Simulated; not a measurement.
CaF₂: the gap under strain

CaF₂, Pnma, a = 5.927 Å, b = 3.562 Å, c = 6.971 Å. This isn't the usual stable structure of the compound. The program: r2SCAN, PAW, 500 eV, Γ-centred 4×6×4 mesh on 12 atoms, Gaussian smearing 0.02 eV; no spin polarisation. Series: uniaxial strain along c, with a, b and atoms relaxed; x is the strain in per cent. The gap is sought over the whole zone.

| x (%) | gap y (eV) |
| --- | --- |
| -4.0 | ? |
| -2.0 | 8.736 |
| 0.0 | 8.728 |
| 2.0 | 8.700 |
| 4.0 | 8.650 |

Task: Fit y = E0 + c1 x + c2 x² to the other rows, give the deformation potential for this strain, and predict the missing gap.

Result: Least squares on the rows shown. y = 8.7283 − 0.0090500 x − 0.0026250 x². The deformation potential is 100 c1 = -0.91 eV per unit strain. At x = -4.0 the fit asked for gives 8.723 eV. The run gave 8.730 eV, so the fit is 0.007 eV too low, small in itself but 8 % of the span of the series.

Semilocal functionals give gaps under the measured ones; changes of the gap mostly carry over better.

Cost: 5 runs of about 7.4 core-minutes in all, on Intel Xeon 6975P-C (Granite Rapids) (shared hosts).